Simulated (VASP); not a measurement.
# ZnO (P6_3/mmc) in VASP: notebook

Runs on ZnO. Level: PBEsol. Tasks: single point.

Everything below comes from runs of VASP 6.6.1. Logs are shortened: lines on timing, memory, paths and dates and some standing lists are left out, and cuts for length are marked.

### 1 The undisturbed crystal

Symmetry: P6_3/mmc, No. 194, hexagonal system. Conventional cell: a = 3.288 Å, b = 3.288 Å, c = 7.130 Å, α = 90.00°, β = 90.00°, γ = 120.00°. Zn (site symmetry -6m2) is surrounded by 3 O at 1.90 Å. Around O (site symmetry -6m2) lie 3 Zn at 1.90 Å.

Measurements of this composition are mostly on another form, of space group No. 186.

### 2 Single point, PBEsol (grid = ENCUT=280 dk=0.45 cell=2x2x1 ISMEAR=0 SIGMA=0.05 LREAL=Auto EDIFF=1e-06)

The input, INCAR:

```
  ALGO = Fast
  EDIFF = 1E-6
  ENCUT = 280
  GGA = PS
  ISIF = 2
  ISMEAR = 0
  LASPH = True
  LCHARG = False
  LREAL = Auto
  LWAVE = False
  NBANDS = 80
  NELM = 120
  PREC = Accurate
  SIGMA = 0.05
```

The input, KPOINTS:

```
k-points
0
Gamma
  3 3 2
```

The input, POSCAR:

```
ZnO
1.0
    6.5759343174      0.0000000000      0.0000000000
   -3.2879671586      5.6949261724      0.0000000000
    0.0000000000      0.0000000000      7.1304413500
O Zn
8 8
Direct
    0.0000000000      0.0000000000      0.2500000000
    0.3333333334      0.1666666666      0.7500000000
    0.3333333334      0.6666666666      0.7500000000
    0.8333333333      0.1666666666      0.7500000000
    0.8333333333      0.6666666666      0.7500000000
    0.1666666666      0.3333333334      0.2500000000
    0.6666666666      0.3333333334      0.2500000000
    0.6666666666      0.8333333333      0.2500000000
    0.0000000000      0.5000000000      0.2500000000
    0.5000000000      0.0000000000      0.2500000000
    0.5000000000      0.5000000000      0.2500000000
    0.0000000000      0.0000000000      0.7500000000
    0.0000000000      0.5000000000      0.7500000000
    0.5000000000      0.0000000000      0.7500000000
    0.5000000000      0.5000000000      0.7500000000
    0.1666666666      0.8333333333      0.2500000000
```

Potentials or basis: VASP PAW PBE potentials, release 64 (O, Zn).

The run is started by

```sh
cat potpaw_PBE.64/O/POTCAR potpaw_PBE.64/Zn/POTCAR > POTCAR
mpirun -np 1 vasp_std > vasp.out
```

OUTCAR:

```text
EDIFF = 1E-6
   ENCUT = 280
   GGA = PS
   ISIF = 2
   ISMEAR = 0
   LASPH = True
   LREAL = Auto
   NELM = 120
   PREC = Accurate

 Found      8 irreducible k-points:

 Following reciprocal coordinates:
            Coordinates               Weight
  0.000000  0.000000  0.000000      1.000000
  0.333333  0.000000  0.000000      4.000000
 -0.333333  0.333333  0.000000      2.000000
  0.333333  0.333333  0.000000      2.000000
  0.000000  0.000000  0.500000      1.000000
  0.333333  0.000000  0.500000      4.000000
   k-points           NKPTS =      8   k-points in BZ     NKDIM =      8   number of bands    NBANDS=     80
   number of dos      NEDOS =    301   number of ions     NIONS =     16
   total plane-waves  NPLWV =  51840
   dimension x,y,z NGX =    36 NGY =   36 NGZ =   40
   dimension x,y,z NGXF=    72 NGYF=   72 NGZF=   80
   ions per type =               8   8
   NGX,Y,Z   is equivalent  to a cutoff of   9.10,  9.10,  9.33 a.u.
   NGXF,Y,Z  is equivalent  to a cutoff of  18.20, 18.20, 18.65 a.u.
 SYSTEM =  unknown system
   PREC   = accura    normal or accurate (medium, high low for compatibility)
   ISTART =      0    job   : 0-new  1-cont  2-samecut
   ICHARG =      2    charge: 1-file 2-atom 10-const
   ISPIN  =      1    spin polarized calculation?
   LNONCOLLINEAR =      F non collinear calculations
   LSORBIT =      F    spin-orbit coupling
   LASPH  =      T    aspherical Exc in radial PAW
   ENCUT  =  280.0 eV  20.58 Ry    4.54 a.u.   8.97  8.97  9.73*2*pi/ulx,y,z
   NELM   =    120;   NELMIN=  2; NELMDL= -5     # of ELM steps
   EDIFF  = 0.1E-05   stopping-criterion for ELM
   LREAL  =      T    real-space projection
   EDIFFG = 0.1E-04   stopping-criterion for IOM
   NSW    =      0    number of steps for IOM
   IBRION =     -1    ionic relax: 0-MD 1-quasi-New 2-CG
   NFREE  =      0    steps in history (QN), initial steepest desc. (CG)
   ISIF   =      2    stress and relaxation
   ISYM   =      2    0-nonsym 1-usesym 2-fastsym
   POTIM  = 0.5000    time-step for ionic-motion
   TEBEG  =    0.0;   TEEND  =   0.0 temperature during run
   PSTRESS=    0.0 pullay stress
   NELECT =     144.0000    total number of electrons
   NUPDOWN=      -1.0000    fix difference up-down
   EMIN   =  10.00;   EMAX   =-10.00  energy-range for DOS
   EFERMI =   0.00;   METHOD = LEGACY
   ISMEAR =     0;   SIGMA  =   0.05  broadening in eV -4-tet -1-fermi 0-gaus
   EFERMI_NEDOS =   21; number of points for ismear=-14 and -15
   IALGO  =     68    algorithm
   IMIX   =      4    mixing-type and parameters
     AMIX     =   0.40;   BMIX     =  1.00
     AMIX_MAG =   1.60;   BMIX_MAG =  1.00
  volume/ion in A,a.u.               =      16.69       112.63
  Fermi-wavevector in a.u.,A,eV,Ry     =   1.332524  2.518105 24.158775  1.775620
  Thomas-Fermi vector in A             =   2.461452
   LORBIT       =      0    0 simple, 1 ext, 2 COOP (PROOUT), +10 PAW based schemes
   GGA     = PS    functional components
   LHFCALC =     F    Hartree Fock is set to
   AEXX    =    0.0000 exact exchange contribution
   IVDW    =     0    specifies the selected vdW correction
   LEPSILON=     F    determine dielectric tensor
   LRPA    =     F    only Hartree local field effects (RPA)
 non-spin polarized calculation
 RMM-DIIS sequential band-by-band and
 Gauss-broadening in eV      SIGMA  =   0.05
  energy-cutoff  :      280.00
  volume of cell :      267.03
 maximum number of plane-waves:      2865
   NGX = 17   NGY = 17   NGZ = 19

 number of electron     144.0000217 magnetization

 Free energy of the ion-electron system (eV)
  ---------------------------------------------------
  ext. energy  EPLUGINS =         0.00000000
  ---------------------------------------------------
  free energy    TOTEN  =       -63.64067274 eV

  energy without entropy =      -63.64066964  energy(sigma->0) =      -63.64067119

 E-fermi :  -0.2390     XC(G=0):  -9.2029

 val. band max:       -0.3784089886   @ k =  -0.3333   0.3333   0.5000
 cond. band min:      -0.0949081205   @ k =   0.3333   0.0000   0.0000
 fundamental gap:      0.2835008682
 Fermi energy:        -0.2389524383

 k-point     1 :       0.0000    0.0000    0.0000
  band No.  band energies     occupation
      1     -19.1231      2.00000
      2     -18.7565      2.00000
      3     -18.4272      2.00000
      4     -18.0011      2.00000
      5     -17.9541      2.00000
      6     -17.8890      2.00000
[... 72 lines left out ...]
     79       4.0671      0.00000
     80       4.8087      0.00000

 k-point     2 :       0.3333    0.0000    0.0000
  band No.  band energies     occupation
      1     -19.0444      2.00000
      2     -18.7868      2.00000
      3     -18.3174      2.00000
      4     -18.0744      2.00000
      5     -17.9917      2.00000
      6     -17.9755      2.00000
[... 72 lines left out ...]
     79       4.1039      0.00000
     80       4.4223      0.00000

 k-point     3 :      -0.3333    0.3333    0.0000
  band No.  band energies     occupation
      1     -19.0655      2.00000
      2     -18.7972      2.00000
      3     -18.3134      2.00000
      4     -18.0931      2.00000
      5     -17.9551      2.00000
      6     -17.8889      2.00000
[... 72 lines left out ...]
     79       4.1000      0.00000
     80       4.1872      0.00000

 k-point     4 :       0.3333    0.3333    0.0000
  band No.  band energies     occupation
      1     -19.0086      2.00000
      2     -18.8206      2.00000
      3     -18.1984      2.00000
      4     -18.1350      2.00000
      5     -18.0606      2.00000
      6     -17.9935      2.00000
[... 72 lines left out ...]
     79       3.7513      0.00000
     80       4.1259      0.00000

 k-point     5 :       0.0000    0.0000    0.5000
  band No.  band energies     occupation
      1     -19.1152      2.00000
      2     -18.7497      2.00000
      3     -18.4222      2.00000
      4     -17.9971      2.00000
      5     -17.9473      2.00000
      6     -17.8874      2.00000
[... 72 lines left out ...]
     79       4.2494      0.00000
     80       5.0044      0.00000

 k-point     6 :       0.3333    0.0000    0.5000
  band No.  band energies     occupation
      1     -19.0434      2.00000
      2     -18.7851      2.00000
      3     -18.3152      2.00000
      4     -18.0702      2.00000
      5     -17.9881      2.00000
      6     -17.9823      2.00000
[... 72 lines left out ...]
     79       4.7014      0.00000
     80       4.8108      0.00000

 [... further k-points ...]

------------------------ aborting loop because EDIFF is reached ----------------------------------------

  FORCE on cell =-STRESS in cart. coord.  units (eV):
  Direction    XX          YY          ZZ          XY          YZ          ZX
  --------------------------------------------------------------------------------------
  -------------------------------------------------------------------------------------
  Total      -48.8017939    -39.8555239    -58.3422985      7.7476971      0.0000000      0.0000000
  in kB     -292.8089800   -239.1316869   -350.0516591     46.4858995      0.0000000      0.0000000
  external PRESSURE =    -293.9974420 kB  Pullay stress =       0.0000000 kB

 VOLUME and BASIS-vectors are now :
 -----------------------------------------------------------------------------
  energy-cutoff  :      280.00
  volume of cell :      267.03
      direct lattice vectors                 reciprocal lattice vectors
     6.575934317  0.000000000  0.000000000     0.152069645  0.087797451  0.000000000
    -3.287967159  5.694926172  0.000000000     0.000000000  0.175594901  0.000000000
     0.000000000  0.000000000  7.130441350     0.000000000  0.000000000  0.140243773

 POSITION                                       TOTAL-FORCE (eV/Angst)
 -----------------------------------------------------------------------------------
      0.00000      0.00000      1.78261        -0.027451      0.015849      0.000000
      1.64398      0.94915      5.34783         0.131815     -0.011425      0.000000
      0.00000      3.79662      5.34783        -0.067223      0.038811      0.000000
      4.93195      0.94915      5.34783        -0.139527      0.080556      0.000000
      3.28797      3.79662      5.34783         0.075802     -0.108442      0.000000
     -0.00000      1.89831      1.78261         0.566517      0.697877      0.000000
[... 8 lines left out ...]
      1.64398      2.84746      5.34783         0.023434     -0.013530      0.000000
     -1.64398      4.74577      1.78261        -8.400509      4.850036      0.000000
 -----------------------------------------------------------------------------------
    total drift:                               -0.000455      0.000264      0.000000

  FREE ENERGIE OF THE ION-ELECTRON SYSTEM (eV)
  ---------------------------------------------------
  free  energy   TOTEN  =       -63.6406727353 eV

  energy  without entropy=      -63.6406696366  energy(sigma->0) =      -63.64067119
```

It took 1.8 min on 1 thread of Intel Xeon Platinum 8559C (Emerald Rapids), shared host; peak memory 0.22 GiB.

The run converged, but a check on its numbers failed (symmetry, net force, bounds or a known fault of this set-up), so they aren't taken as properties of the crystal.

Caveat: the k mesh is coarse (spacing up to 0.44 Å⁻¹), so the values aren't converged; the cutoff lies under the usual one of these potentials, so the numbers hold a large basis-set error; the pressure on the cell as given is tens of GPa; the PAW data sets were made with another functional, which shifts forces and pressure a little.

### 3 Single point, PBEsol (grid = ENCUT=340 dk=0.45 cell=2x2x1 ISMEAR=0 SIGMA=0.05 LREAL=Auto EDIFF=1e-06)

INCAR, as its differences from that of step 2:

```diff
@@ -2,3 +2,3 @@
   EDIFF = 1E-6
-  ENCUT = 280
+  ENCUT = 340
   GGA = PS
```

KPOINTS is that of step 2.

POSCAR is that of step 2.

Potentials or basis: VASP PAW PBE potentials, release 64 (O, Zn).

The run is started by

```sh
cat potpaw_PBE.64/O/POTCAR potpaw_PBE.64/Zn/POTCAR > POTCAR
mpirun -np 1 vasp_std > vasp.out
```

OUTCAR:

```text
EDIFF = 1E-6
   ENCUT = 340
   GGA = PS
   ISIF = 2
   ISMEAR = 0
   LASPH = True
   LREAL = Auto
   NELM = 120
   PREC = Accurate

 Found      8 irreducible k-points:

 Following reciprocal coordinates:
            Coordinates               Weight
  0.000000  0.000000  0.000000      1.000000
  0.333333  0.000000  0.000000      4.000000
 -0.333333  0.333333  0.000000      2.000000
  0.333333  0.333333  0.000000      2.000000
  0.000000  0.000000  0.500000      1.000000
  0.333333  0.000000  0.500000      4.000000
   k-points           NKPTS =      8   k-points in BZ     NKDIM =      8   number of bands    NBANDS=     80
   number of dos      NEDOS =    301   number of ions     NIONS =     16
   total plane-waves  NPLWV =  76800
   dimension x,y,z NGX =    40 NGY =   40 NGZ =   48
   dimension x,y,z NGXF=    80 NGYF=   80 NGZF=   96
   ions per type =               8   8
   NGX,Y,Z   is equivalent  to a cutoff of  10.11, 10.11, 11.19 a.u.
   NGXF,Y,Z  is equivalent  to a cutoff of  20.22, 20.22, 22.38 a.u.
 SYSTEM =  unknown system
   PREC   = accura    normal or accurate (medium, high low for compatibility)
   ISTART =      0    job   : 0-new  1-cont  2-samecut
   ICHARG =      2    charge: 1-file 2-atom 10-const
   ISPIN  =      1    spin polarized calculation?
   LNONCOLLINEAR =      F non collinear calculations
   LSORBIT =      F    spin-orbit coupling
   LASPH  =      T    aspherical Exc in radial PAW
   ENCUT  =  340.0 eV  24.99 Ry    5.00 a.u.   9.89  9.89 10.72*2*pi/ulx,y,z
   NELM   =    120;   NELMIN=  2; NELMDL= -5     # of ELM steps
   EDIFF  = 0.1E-05   stopping-criterion for ELM
   LREAL  =      T    real-space projection
   EDIFFG = 0.1E-04   stopping-criterion for IOM
   NSW    =      0    number of steps for IOM
   IBRION =     -1    ionic relax: 0-MD 1-quasi-New 2-CG
   NFREE  =      0    steps in history (QN), initial steepest desc. (CG)
   ISIF   =      2    stress and relaxation
   ISYM   =      2    0-nonsym 1-usesym 2-fastsym
   POTIM  = 0.5000    time-step for ionic-motion
   TEBEG  =    0.0;   TEEND  =   0.0 temperature during run
   PSTRESS=    0.0 pullay stress
   NELECT =     144.0000    total number of electrons
   NUPDOWN=      -1.0000    fix difference up-down
   EMIN   =  10.00;   EMAX   =-10.00  energy-range for DOS
   EFERMI =   0.00;   METHOD = LEGACY
   ISMEAR =     0;   SIGMA  =   0.05  broadening in eV -4-tet -1-fermi 0-gaus
   EFERMI_NEDOS =   21; number of points for ismear=-14 and -15
   IALGO  =     68    algorithm
   IMIX   =      4    mixing-type and parameters
     AMIX     =   0.40;   BMIX     =  1.00
     AMIX_MAG =   1.60;   BMIX_MAG =  1.00
  volume/ion in A,a.u.               =      16.69       112.63
  Fermi-wavevector in a.u.,A,eV,Ry     =   1.332524  2.518105 24.158775  1.775620
  Thomas-Fermi vector in A             =   2.461452
   LORBIT       =      0    0 simple, 1 ext, 2 COOP (PROOUT), +10 PAW based schemes
   GGA     = PS    functional components
   LHFCALC =     F    Hartree Fock is set to
   AEXX    =    0.0000 exact exchange contribution
   IVDW    =     0    specifies the selected vdW correction
   LEPSILON=     F    determine dielectric tensor
   LRPA    =     F    only Hartree local field effects (RPA)
 non-spin polarized calculation
 RMM-DIIS sequential band-by-band and
 Gauss-broadening in eV      SIGMA  =   0.05
  energy-cutoff  :      340.00
  volume of cell :      267.03
 maximum number of plane-waves:      3837
   NGX = 19   NGY = 19   NGZ = 21

 number of electron     143.9999965 magnetization

 Free energy of the ion-electron system (eV)
  ---------------------------------------------------
  ext. energy  EPLUGINS =         0.00000000
  ---------------------------------------------------
  free energy    TOTEN  =       -63.13194450 eV

  energy without entropy =      -63.13193959  energy(sigma->0) =      -63.13194205

 E-fermi :  -0.2104     XC(G=0):  -9.2051

 val. band max:       -0.3459882678   @ k =  -0.3333   0.3333   0.5000
 cond. band min:      -0.0704005530   @ k =   0.3333   0.0000   0.0000
 fundamental gap:      0.2755877147
 Fermi energy:        -0.2104388879

 k-point     1 :       0.0000    0.0000    0.0000
  band No.  band energies     occupation
      1     -18.9168      2.00000
      2     -18.5387      2.00000
      3     -18.2208      2.00000
      4     -17.7944      2.00000
      5     -17.7459      2.00000
      6     -17.6852      2.00000
[... 72 lines left out ...]
     79       4.0345      0.00000
     80       4.7823      0.00000

 k-point     2 :       0.3333    0.0000    0.0000
  band No.  band energies     occupation
      1     -18.8383      2.00000
      2     -18.5720      2.00000
      3     -18.1133      2.00000
      4     -17.8659      2.00000
      5     -17.7834      2.00000
      6     -17.7719      2.00000
[... 72 lines left out ...]
     79       4.0650      0.00000
     80       4.4182      0.00000

 k-point     3 :      -0.3333    0.3333    0.0000
  band No.  band energies     occupation
      1     -18.8609      2.00000
      2     -18.5820      2.00000
      3     -18.1094      2.00000
      4     -17.8850      2.00000
      5     -17.7460      2.00000
      6     -17.6857      2.00000
[... 72 lines left out ...]
     79       4.0618      0.00000
     80       4.1998      0.00000

 k-point     4 :       0.3333    0.3333    0.0000
  band No.  band energies     occupation
      1     -18.7993      2.00000
      2     -18.6050      2.00000
      3     -17.9919      2.00000
      4     -17.9286      2.00000
      5     -17.8538      2.00000
      6     -17.7866      2.00000
[... 72 lines left out ...]
     79       3.7197      0.00000
     80       4.0803      0.00000

 k-point     5 :       0.0000    0.0000    0.5000
  band No.  band energies     occupation
      1     -18.9139      2.00000
      2     -18.5364      2.00000
      3     -18.2214      2.00000
      4     -17.7912      2.00000
      5     -17.7412      2.00000
      6     -17.6833      2.00000
[... 72 lines left out ...]
     79       4.2411      0.00000
     80       5.2282      0.00000

 k-point     6 :       0.3333    0.0000    0.5000
  band No.  band energies     occupation
      1     -18.8374      2.00000
      2     -18.5711      2.00000
      3     -18.1126      2.00000
      4     -17.8637      2.00000
      5     -17.7831      2.00000
      6     -17.7746      2.00000
[... 72 lines left out ...]
     79       4.7048      0.00000
     80       4.7931      0.00000

 [... further k-points ...]

------------------------ aborting loop because EDIFF is reached ----------------------------------------

  FORCE on cell =-STRESS in cart. coord.  units (eV):
  Direction    XX          YY          ZZ          XY          YZ          ZX
  --------------------------------------------------------------------------------------
  -------------------------------------------------------------------------------------
  Total      -16.0427918     -7.2322382    -22.6852128      7.6301632      0.0000000      0.0000000
  in kB      -96.2561643    -43.3931652   -136.1104477     45.7807002      0.0000000      0.0000000
  external PRESSURE =     -91.9199257 kB  Pullay stress =       0.0000000 kB

 VOLUME and BASIS-vectors are now :
 -----------------------------------------------------------------------------
  energy-cutoff  :      340.00
  volume of cell :      267.03
      direct lattice vectors                 reciprocal lattice vectors
     6.575934317  0.000000000  0.000000000     0.152069645  0.087797451  0.000000000
    -3.287967159  5.694926172  0.000000000     0.000000000  0.175594901  0.000000000
     0.000000000  0.000000000  7.130441350     0.000000000  0.000000000  0.140243773

 POSITION                                       TOTAL-FORCE (eV/Angst)
 -----------------------------------------------------------------------------------
      0.00000      0.00000      1.78261         0.091685     -0.052934      0.000000
      1.64398      0.94915      5.34783         0.136169     -0.010740      0.000000
      0.00000      3.79662      5.34783        -0.072357      0.041775      0.000000
      4.93195      0.94915      5.34783        -0.141236      0.081543      0.000000
      3.28797      3.79662      5.34783         0.077386     -0.112556      0.000000
     -0.00000      1.89831      1.78261         0.588902      0.895666      0.000000
[... 8 lines left out ...]
      1.64398      2.84746      5.34783         0.025590     -0.014774      0.000000
     -1.64398      4.74577      1.78261        -8.375508      4.835602      0.000000
 -----------------------------------------------------------------------------------
    total drift:                                0.000476     -0.000274     -0.000000

  FREE ENERGIE OF THE ION-ELECTRON SYSTEM (eV)
  ---------------------------------------------------
  free  energy   TOTEN  =       -63.1319444993 eV

  energy  without entropy=      -63.1319395927  energy(sigma->0) =      -63.13194205
```

It took 2.4 min on 1 thread of Intel Xeon Platinum 8559C (Emerald Rapids), shared host; peak memory 0.29 GiB.

The run converged, but a check on its numbers failed (symmetry, net force, bounds or a known fault of this set-up), so they aren't taken as properties of the crystal.

Caveat: the k mesh is coarse (spacing up to 0.44 Å⁻¹), so the values aren't converged; the cutoff lies under the usual one of these potentials, so the numbers hold a large basis-set error; the PAW data sets were made with another functional, which shifts forces and pressure a little.

[end of part 1 of 2]
